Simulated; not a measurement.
**VO2 (Paramontroseite): field gradients as cell or settings change**

Aim: follow the field gradients at the nuclei of VO2 (Paramontroseite) through further changes. The cell is a structure deposited in the COD. Planned: denser k-mesh and wider smearing, since the run found no gap; ions relaxed at fixed cell; a check of xc_grid with symmetry; functional r2SCAN at the relaxed positions.

Method: DFT, PBE, plane-wave PAW, default files, scalar-relativistic, as far as a step names no other.

1 further run of the same task is left out (it didn't finish).

## (1) The structure to begin with

The structure is orthorhombic, space group Pnma (No. 62). Conventional cell: a = 9.390 Å, b = 2.930 Å, c = 4.890 Å, α = 90.00°, β = 90.00°, γ = 90.00°. Around V (site symmetry m) lie 6 O at 1.88 to 2.13 Å. O (site symmetry m) has 3 V at 1.88 to 1.95 Å as nearest neighbours. O (site symmetry m) is surrounded by 3 V at 2.02 to 2.13 Å.

As a file:

```
V O
1.0
     9.39000    0.00000    0.00000
     0.00000    2.93000    0.00000
     0.00000    0.00000    4.89000
V O
4 8
Cartesian
  1.3428 0.7325 0.4303
  8.0472 2.1975 4.4597
  3.3522 2.1975 2.8753
  6.0378 0.7325 2.0147
  7.1834 0.7325 0.5183
  2.2067 2.1975 4.3717
  6.9017 2.1975 2.9633
  2.4884 0.7325 1.9267
  9.2679 0.7325 3.7800
  0.1221 2.1975 1.1100
  4.8171 2.1975 1.3350
  4.5729 0.7325 3.5550
```

The earlier run gave: no gap over 0.1 eV on the mesh, largest force 2.606 eV/Å, pressure -13.6 GPa, net moment 4.00 μB.

Site by site (atoms counted from 1):

| site | atoms | first shell | V_zz (10²¹ V/m²) | η | C_Q (MHz) | m (μB) | B_c (T) |
| --- | --- | --- | --- | --- | --- | --- | --- |
| V | 1, 2, 3, 4 | 6 O at 1.88–2.13 Å | 1.03 | 0.28 | -1.29 (⁵¹V) | 0.84 | -4.8 |
| O5 | 5, 6, 7, 8 | 3 V at 1.88–1.95 Å | -2.33 | 0.51 | 1.44 (¹⁷O) | -0.07 | -0.9 |
| O9 | 9, 10, 11, 12 | 3 V at 2.02–2.13 Å | -0.87 | 0.40 | 0.539 (¹⁷O) | -0.06 | 0.2 |

Conventions: |V_zz| ≥ |V_yy| ≥ |V_xx|, η = (V_xx − V_yy)/V_zz, C_Q = eQV_zz/h. Quadrupole moments are those of Pyykkö's year-2017 table.

B_c = (2μ₀/3) μB (ρ↑ − ρ↓) at the nucleus, 7.77 T per e/Å³, positive along the run's up direction; orbital and dipolar fields are not in it. One atom of each site is listed; partners with reversed moments have reversed fields.

## (2) Denser k-mesh and wider smearing, since the run found no gap

input.yaml

```yaml
crystal:
  lattice:
    - [9.39, 0.0, 0.0]
    - [0.0, 2.93, 0.0]
    - [0.0, 0.0, 4.89]
  atoms:
    - { symbol: V, position: [0.143, 0.25, 0.088], spin: 1.0 }
    - { symbol: V, position: [0.857, 0.75, 0.912], spin: 1.0 }
    - { symbol: V, position: [0.357, 0.75, 0.588], spin: 1.0 }
    - { symbol: V, position: [0.643, 0.25, 0.412], spin: 1.0 }
    - { symbol: O, position: [0.765, 0.25, 0.106] }
    - { symbol: O, position: [0.235, 0.75, 0.894] }
    - { symbol: O, position: [0.735, 0.75, 0.606] }
    - { symbol: O, position: [0.265, 0.25, 0.394] }
    - { symbol: O, position: [0.987, 0.25, 0.773] }
    - { symbol: O, position: [0.013, 0.75, 0.227] }
    - { symbol: O, position: [0.513, 0.75, 0.273] }
    - { symbol: O, position: [0.487, 0.25, 0.727] }
magnetization:
  spin_polarized: true
kpoints:
  mp_grid: { grid: [4, 12, 8] }
scf:
  occupations: { method: fermi_dirac, width: 0.05 }
hamiltonian:
  xc: pbe
  pseudopotentials: { kind: paw }
output:
  forces: true
  stress: true
  populations: true
  efg:
    quadrupole_moments_barn: { V: -0.052, O: -0.02558 }
    contact_densities: true
```

Launch:

```console
$ dft run input.yaml --threads 4 --pin off --max-ram 8192MiB --backend cpu --events-out ev --progress --plain --runs-dir out
```

The log of the run:

```text
Warning: RAYON_NUM_THREADS=4 ignored (pool sized by the plan → 4); use --threads N
Engine: dft, aarch64-unknown-linux-gnu
Pseudopotentials: kind: paw
Pseudopotential: V, paw, valence charge 13, recommended cutoff 420 eV (normal), V.paw
Pseudopotential: O, paw, valence charge 6, recommended cutoff 420 eV (normal), O.paw
Functional definition: PBE
  parameter kappa = 0.804
  parameter beta = 0.06672455060314922
  exchange = pbe_x(kappa = kappa, mu = beta*pi^2/3)
  correlation = pbe_c(beta = beta)
Crystal: 12 atoms, lattice volume = 134.537 Å³
Basis set: ecut = 420 eV, 2607 PW (Γ), exchange–correlation on 128×40×72 points (8 copies of the dense FFT grid, shifted against one another)
Bands: 64, of which v1, the nominal top of the filled ones, is band 50 counted from 1 (49 counted from 0)
Symmetry: 8 space group operations
Space group: Pnma (ITA 62), of the structure as read, at distance tolerance 5.1e-5 Å
Magnetic group: BNS 62.441 (UNI 539), of the structure as read, at distance tolerance 5.1e-5 Å
k-points: 105 of 384
Non-local potential: V, projectors of the file, l = 0: 3, l = 1: 2, l = 2: 3, l = 3: 1
Non-local potential: O, projectors of the file, l = 0: 2, l = 1: 2, l = 2: 1
PAW form: soft (Blöchl's): semilocal exchange-correlation on the pseudo side does not see the compensation charge
PAW one-centre angular grid: V, 590 points (default); XC on 64 Gauss nodes
PAW one-centre angular grid: O, 110 points (default); XC on 64 Gauss nodes
Initial density: superposition of atomic densities (chi_scale 0.1, normalization cell, long waves kept (reshape's long-wave potential 0.04 eV rms))
Starting moments: Σ|m| = 4 μB on 4 of 12 sites
Initial wavefunctions: pseudopotential atomic-orbital guess
Functional: x = pbe(κ = 0.804, μ = 0.2195149727645171), c = pbe(β = 0.06672455060314922)
SCF iter   1: F=—  HF=-16196.336473 eV  |F-HF|=—  |Δ(HF+E_count)|=         —  Δρ=3.33e-2 (↑3.33e-2 ↓2.75e-2)  dr2=4.24e0  dr2_m=2.81e-1  M=4.000 μB ∫|m|=4.738 μB  β_m=0.30  ethr=3.10e-3  ⟨swp⟩=5.8  Hψ=45410  notcnv=0
Mixer restart at iter 1: flushing history
preconditioner: auto → Kerker (q_TF=auto, 2.597 Å⁻¹)  [metal: Δε(μ)=0.000 eV  Ē_g=8.987 eV  σ=0.050 eV  W_gap=0.00  n_scr=44 (ndim 8)  ℏωp=26.4 eV  f_vac=0.007  D(μ)=7.40/eV (n_scr^D=70)]
spin=Collinear: Kerker preconditioning applied to the charge; magnetization (m = ρ↑ − ρ↓) channel mixes plain (no charge-response kernel on spin).
SCF iter   2: F=—  HF=-16196.195010 eV  |F-HF|=—  |Δ(HF+E_count)|=   1.41e-1  Δρ=2.39e-2 (↑2.39e-2 ↓1.97e-2)  dr2=2.46e0  dr2_m=1.55e-1  M=4.000 μB ∫|m|=4.816 μB  β_m=0.63  ethr=3.10e-3  ⟨swp⟩=2.0  Hψ=17654  notcnv=0  defer=396
SCF iter   3: F=—  HF=-16196.032993 eV  |F-HF|=—  |Δ(HF+E_count)|=   1.62e-1  Δρ=1.18e-2 (↑1.18e-2 ↓1.04e-2)  dr2=9.95e-1  dr2_m=9.26e-3  M=4.000 μB ∫|m|=5.061 μB  β_m=0.62  ethr=2.46e-3  ⟨swp⟩=2.0  Hψ=21194  notcnv=0  defer=396
SCF iter   4: F=—  HF=-16195.790993 eV  |F-HF|=—  |Δ(HF+E_count)|=   2.42e-1  Δρ=5.49e-3 (↑5.49e-3 ↓4.23e-3)  dr2=1.40e-1  dr2_m=2.95e-3  M=4.000 μB ∫|m|=5.155 μB  β_m=0.81  ethr=9.95e-4  ⟨swp⟩=2.6  Hψ=23015  notcnv=0  defer=415
SCF iter   5: F=—  HF=-16195.855294 eV  |F-HF|=—  |Δ(HF+E_count)|=         —  Δρ=2.56e-3 (↑2.46e-3 ↓2.56e-3)  dr2=3.35e-2  dr2_m=1.74e-4  M=4.000 μB ∫|m|=5.134 μB  β_m=0.81  ethr=1.40e-4  ⟨swp⟩=2.4  Hψ=25045  notcnv=0  defer=415
SCF iter   6: F=—  HF=-16195.870282 eV  |F-HF|=—  |Δ(HF+E_count)|=   1.50e-2  Δρ=8.98e-4 (↑8.21e-4 ↓8.98e-4)  dr2=5.87e-3  dr2_m=8.83e-5  M=4.000 μB ∫|m|=5.124 μB  β_m=0.91  ethr=3.35e-5  ⟨swp⟩=2.2  Hψ=22377  notcnv=0  defer=421
SCF iter   7: F=—  HF=-16195.874129 eV  |F-HF|=—  |Δ(HF+E_count)|=   3.85e-3  Δρ=3.93e-4 (↑3.82e-4 ↓3.93e-4)  dr2=1.06e-3  dr2_m=1.54e-5  M=4.000 μB ∫|m|=5.116 μB  β_m=0.95  ethr=5.87e-6  ⟨swp⟩=2.0  Hψ=18521  notcnv=0  defer=421
SCF iter   8: F=—  HF=-16195.874634 eV  |F-HF|=—  |Δ(HF+E_count)|=   5.05e-4  Δρ=2.33e-4 (↑2.33e-4 ↓1.55e-4)  dr2=1.77e-4  dr2_m=2.84e-6  M=4.000 μB ∫|m|=5.107 μB  β_m=0.89  ethr=1.06e-6  ⟨swp⟩=2.0  Hψ=20115  notcnv=0  defer=421
SCF iter   9: F=—  HF=-16195.874735 eV  |F-HF|=—  |Δ(HF+E_count)|=   1.01e-4  Δρ=5.69e-5 (↑5.69e-5 ↓5.08e-5)  dr2=2.98e-5  dr2_m=9.48e-8  M=4.000 μB ∫|m|=5.107 μB  β_m=0.95  ethr=1.77e-7  ⟨swp⟩=2.1  Hψ=19468  notcnv=0  defer=421
SCF iter  10: F=—  HF=-16195.874734 eV  |F-HF|=—  |Δ(HF+E_count)|=   1.91e-6  Δρ=2.42e-5 (↑2.42e-5 ↓1.92e-5)  dr2=5.68e-6  dr2_m=5.82e-8  M=4.000 μB ∫|m|=5.107 μB  β_m=0.97  ethr=2.98e-8  ⟨swp⟩=2.1  Hψ=19308  notcnv=0  defer=421
SCF iter  11: F=—  HF=-16195.874733 eV  |F-HF|=—  |Δ(HF+E_count)|=   1.53e-7  Δρ=8.56e-6 (↑8.56e-6 ↓8.44e-6)  dr2=8.67e-7  dr2_m=3.73e-9  M=4.000 μB ∫|m|=5.107 μB  β_m=0.99  ethr=5.68e-9  ⟨swp⟩=2.3  Hψ=17543  notcnv=0  defer=421
SCF iter  12: F=—  HF=-16195.874733 eV  |F-HF|=—  |Δ(HF+E_count)|=   2.29e-8  Δρ=5.91e-6 (↑5.91e-6 ↓2.72e-6)  dr2=8.95e-8  dr2_m=5.66e-9  M=4.000 μB ∫|m|=5.107 μB  β_m=0.99  ethr=8.67e-10  ⟨swp⟩=2.0  Hψ=18237  notcnv=0  defer=421
SCF iter  13: F=-16195.874733 eV  HF=-16195.874733 eV  |F-HF|=3.05e-8  |Δ(HF+E_count)|=   1.69e-8  Δρ=2.80e-6 (↑2.80e-6 ↓2.14e-6)  dr2=3.74e-8  dr2_m=2.43e-10  M=4.000 μB ∫|m|=5.107 μB  ethr=8.95e-11  ⟨swp⟩=5.5  Hψ=47641  notcnv=0
SCF 1 converged in 13 iterations: F = -16195.874733 eV  dr2 = 3.74e-8
SCF converged after 13 iterations
Magnetization: 4.0000 μB (52.0000 up, 48.0000 down)
Absolute magnetization: 5.1074 μB (∫|ρ↑−ρ↓|, with the PAW one-centre terms)
Spin contamination: 0.1037 ħ² per cell (⟨S²⟩ above its minimum at these occupations)
Per-site moments (μB) at R_I (Å): [(0.8440762326379792, 0.7773613591169328), (0.8440762326379795, 0.777361359116933), (0.8440762326379792, 0.7773613591169328), (0.8440762326379796, 0.777361359116933), (-0.06939355074313534, 0.777361359116933), (-0.06939355074313523, 0.7773613591169328), (-0.06939355074313537, 0.777361359116933), (-0.06939355074313519, 0.7773613591169328), (-0.056109713343502995, 0.8350796519452216), (-0.056109713343503016, 0.8350796519452219), (-0.056109713343503016, 0.8350796519452219), (-0.05610971334350303, 0.8350796519452219)]
Free energy (F): -16195.874733 eV
Harris-Foulkes:  -16195.874733 eV  (|F-HF|=3.05e-8)
Internal energy: -16195.816731 eV  (E = F + TS)
E sigma→0 (E₀):  -16195.845732 eV
Entropy (-TS):   -0.058003 eV (-4.834 meV/atom)
Fermi energy:    8.762105 eV
--- Per-component energies (eV) ---
  E_band       = -1077.240025
  E_kinetic    = 2717.107329
  E_local      = -8193.121550  (includes V_loc(G=0)·N_el)
  E_nonlocal   = 184.453915
  E_hartree    = 3335.568640
  E_xc         = -1104.961132
  E_vxc        = -1404.926070  (∫ρ·V_xc dr)
  E_paw        = -5700.057230  (= ΣΔE_a)
  E_vpaw       = -1051.901275  (= ΣTr[D̂ρ^β])
  E_aug_tail   = 0.020404  (compensation charges beyond the density's cutoff)
  E_ewald      = -7434.827107
  E_smearing   = -0.058003  (= −TS)
  E_closure    = 0.000000  (closes the sum)
  Σ components = -16195.874733   (vs F -16195.874733, Δ=0.00e0)
--- Forces (eV/Å), atoms counted from 1 ---
  atom   1  V     -2.52054808     0.00000000     0.64003615
  atom   2  V      2.52054808     0.00000000    -0.64003615
  atom   3  V      2.52054808     0.00000000     0.64003615
  atom   4  V     -2.52054808     0.00000000    -0.64003615
  atom   5  O     -0.15403814     0.00000000     0.25337105
  atom   6  O      0.15403814     0.00000000    -0.25337105
  atom   7  O      0.15403814     0.00000000     0.25337105
  atom   8  O     -0.15403814     0.00000000    -0.25337105
  atom   9  O     -1.33877972     0.00000000     1.74018666
  atom  10  O      1.33877972     0.00000000    -1.74018666
  atom  11  O      1.33877972     0.00000000     1.74018666
  atom  12  O     -1.33877972     0.00000000    -1.74018666
  max |Σ_I F_I| component: 6.66e-16 eV/Å
--- Stress (GPa, compression-positive) ---
      -14.627986       0.000000       0.000000
        0.000000     -17.723555       0.000000
        0.000000       0.000000      -8.374165
  P = ⅓ Tr σ = -13.5752 GPa (-135.752 kbar)
--- PAW observables at the nuclei: V_zz in 10²¹ V/m², potentials from the cell's mean, atoms counted from 1 ---
  atom   1  V  V_zz =    +0.960997   η = 0.2860   by run symmetry: allowed   C_q = -1.2083 MHz
            electrostatic potential = -2688.005215 V   contact ρ = 66007.144789 e/Å³   contact ρ_s (e/Å³): all electrons -0.613504, valence +1.260220
  atom   2  V  V_zz =    +0.960997   η = 0.2860   by run symmetry: allowed   C_q = -1.2083 MHz
            electrostatic potential = -2688.005215 V   contact ρ = 66007.144789 e/Å³   contact ρ_s (e/Å³): all electrons -0.613504, valence +1.260220
  atom   3  V  V_zz =    +0.960997   η = 0.2860   by run symmetry: allowed   C_q = -1.2083 MHz
            electrostatic potential = -2688.005215 V   contact ρ = 66007.144789 e/Å³   contact ρ_s (e/Å³): all electrons -0.613504, valence +1.260220
  atom   4  V  V_zz =    +0.960997   η = 0.2860   by run symmetry: allowed   C_q = -1.2083 MHz
            electrostatic potential = -2688.005215 V   contact ρ = 66007.144789 e/Å³   contact ρ_s (e/Å³): all electrons -0.613504, valence +1.260220
  atom   5  O  V_zz =    -2.343546   η = 0.5089   by run symmetry: allowed   C_q = +1.4495 MHz
            electrostatic potential = -622.301315 V   contact ρ = 2157.834112 e/Å³   contact ρ_s (e/Å³): all electrons -0.117055, valence -0.235920
  atom   6  O  V_zz =    -2.343546   η = 0.5089   by run symmetry: allowed   C_q = +1.4495 MHz
            electrostatic potential = -622.301315 V   contact ρ = 2157.834112 e/Å³   contact ρ_s (e/Å³): all electrons -0.117055, valence -0.235920
  atom   7  O  V_zz =    -2.343546   η = 0.5089   by run symmetry: allowed   C_q = +1.4495 MHz
            electrostatic potential = -622.301315 V   contact ρ = 2157.834112 e/Å³   contact ρ_s (e/Å³): all electrons -0.117055, valence -0.235920
  atom   8  O  V_zz =    -2.343546   η = 0.5089   by run symmetry: allowed   C_q = +1.4495 MHz
            electrostatic potential = -622.301315 V   contact ρ = 2157.834112 e/Å³   contact ρ_s (e/Å³): all electrons -0.117055, valence -0.235920
  atom   9  O  V_zz =    -0.854045   η = 0.4428   by run symmetry: allowed   C_q = +0.5282 MHz
            electrostatic potential = -623.133027 V   contact ρ = 2159.824299 e/Å³   contact ρ_s (e/Å³): all electrons +0.028711, valence -0.061445
  atom  10  O  V_zz =    -0.854045   η = 0.4428   by run symmetry: allowed   C_q = +0.5282 MHz
            electrostatic potential = -623.133027 V   contact ρ = 2159.824299 e/Å³   contact ρ_s (e/Å³): all electrons +0.028711, valence -0.061445
  atom  11  O  V_zz =    -0.854045   η = 0.4428   by run symmetry: allowed   C_q = +0.5282 MHz
            electrostatic potential = -623.133027 V   contact ρ = 2159.824299 e/Å³   contact ρ_s (e/Å³): all electrons +0.028711, valence -0.061445
  atom  12  O  V_zz =    -0.854045   η = 0.4428   by run symmetry: allowed   C_q = +0.5282 MHz
            electrostatic potential = -623.133027 V   contact ρ = 2159.824299 e/Å³   contact ρ_s (e/Å³): all electrons +0.028711, valence -0.061445
--- Band table (eV; the first three rows and the last of 210) ---
  k-point 0 ↑: bands = ["-57.2112", "-57.2059", "-57.2038", "-57.1985", "-31.0414", "-31.0401", "-31.0339", "-30.9996", "-30.9883", "-30.9706", "-30.9587", "-30.9285", "-30.9271", "-30.9159", "-30.9157", "-30.9032", "-10.7111", "-10.3787", "-9.9127", "-9.8268", "-9.1687", "-8.8282", "-8.4414", "-8.4278", "1.8520", "2.1664", "2.4153", "2.5904", "3.1422", "3.5093", "3.7344", "3.7569", "3.7608", "3.7961", "3.8479", "4.2157", "4.9862", "5.4698", "5.5949", "5.6236", "5.8159", "6.1363", "6.5707", "6.6588", "6.8070", "6.8860", "7.0401", "7.5031", "8.2154", "8.4048", "8.4149", "8.7105", "8.7240", "8.7463", "8.7591", "8.9359", "9.1860", "9.4124", "10.0476", "10.2439", "10.8227", "11.4496", "12.0527", "12.1622"]
  k-point 1 ↑: bands = ["-57.2110", "-57.2061", "-57.2036", "-57.1987", "-31.0422", "-31.0419", "-31.0310", "-30.9987", "-30.9890", "-30.9765", "-30.9532", "-30.9280", "-30.9274", "-30.9164", "-30.9152", "-30.9036", "-10.6809", "-10.3582", "-9.9482", "-9.8469", "-9.1354", "-8.8273", "-8.4598", "-8.4512", "1.8765", "2.2205", "2.3946", "2.5595", "3.1592", "3.5541", "3.7263", "3.7515", "3.7992", "3.8093", "3.8503", "4.2846", "4.9881", "5.4910", "5.5944", "5.6296", "5.8002", "6.0305", "6.5340", "6.6742", "6.6881", "6.8680", "7.0398", "7.3645", "8.2584", "8.3992", "8.4220", "8.6606", "8.7256", "8.7502", "8.8502", "8.9116", "9.2670", "9.3963", "10.0060", "10.2223", "10.8652", "11.4969", "12.0482", "12.1630"]
  k-point 2 ↑: bands = ["-57.2105", "-57.2067", "-57.2030", "-57.1992", "-31.0449", "-31.0434", "-31.0253", "-30.9964", "-30.9925", "-30.9841", "-30.9454", "-30.9284", "-30.9266", "-30.9177", "-30.9139", "-30.9050", "-10.5949", "-10.2997", "-10.0404", "-9.9073", "-9.0505", "-8.8244", "-8.5105", "-8.5104", "1.9467", "2.3318", "2.3395", "2.4969", "3.2430", "3.6963", "3.7109", "3.7362", "3.8100", "3.8531", "3.8771", "4.4787", "4.9853", "5.4453", "5.5461", "5.6800", "5.7636", "5.9625", "6.3886", "6.4068", "6.7050", "6.8246", "7.0035", "7.0327", "8.3205", "8.4126", "8.4723", "8.5738", "8.6455", "8.8290", "8.8461", "9.0711", "9.3410", "9.4486", "9.9008", "10.1712", "10.9751", "11.6360", "12.0448", "12.1484"]
  k-point 104 ↓: bands = ["-56.0399", "-56.0399", "-56.0399", "-56.0399", "-30.0667", "-30.0667", "-30.0667", "-30.0667", "-29.8579", "-29.8579", "-29.8579", "-29.8579", "-29.8015", "-29.8015", "-29.8015", "-29.8015", "-9.9115", "-9.9115", "-9.9115", "-9.9115", "-8.6827", "-8.6827", "-8.6827", "-8.6827", "2.5672", "2.5672", "2.5672", "2.5672", "3.2819", "3.2819", "3.2819", "3.2819", "4.0338", "4.0338", "4.0338", "4.0338", "5.4071", "5.4071", "5.4071", "5.4071", "5.5522", "5.5522", "5.5522", "5.5522", "6.6518", "6.6518", "6.6518", "6.6518", "9.7199", "9.7199", "9.7199", "9.7199", "10.4019", "10.4019", "10.4019", "10.4019", "10.6182", "10.6182", "10.6182", "10.6182", "11.9352", "11.9352", "11.9352", "11.9352"]
--- Löwdin populations: 12 sites ---
  site symbol       q [e]    m [muB]
     0      V     11.6300     1.1460
     1      V     11.6300     1.1460
     2      V     11.6300     1.1460
     3      V     11.6300     1.1460
     4      O      6.6377    -0.0887
     5      O      6.6377    -0.0887
     6      O      6.6377    -0.0887
     7      O      6.6377    -0.0887
     8      O      6.6419    -0.0664
     9      O      6.6419    -0.0664
    10      O      6.6419    -0.0664
    11      O      6.6419    -0.0664
  spilling = 0.003614 (of n_electrons = 100.000000)
```

Wall time 57 s (4 threads of Arm Neoverse V1, shared host); peak memory 1.5 GiB.

At the end: no gap over 0.1 eV on the mesh, largest force 2.601 eV/Å, pressure -13.6 GPa, net moment 4.00 μB.

What changed since step 1 (V_zz in 10²¹ V/m²):

```tsv
site	atoms	V_zz, PBE	V_zz, denser mesh	η, PBE	η, denser mesh	m, PBE (μB)	m, denser mesh (μB)
V	1, 2, 3, …	1.03	0.96	0.28	0.29	0.84	0.84
O5	5, 6, 7, …	-2.33	-2.34	0.51	0.51	-0.07	-0.07
O9	9, 10, 11, …	-0.87	-0.85	0.40	0.44	-0.06	-0.06
```

The sizes of the gradients above 0.15 moved by 2.0 % in the median, 7 % at the site that moves most (small gradients counted from 0.15; V, 1.03 to 0.96).

(Part 1 of 4 ends here.)
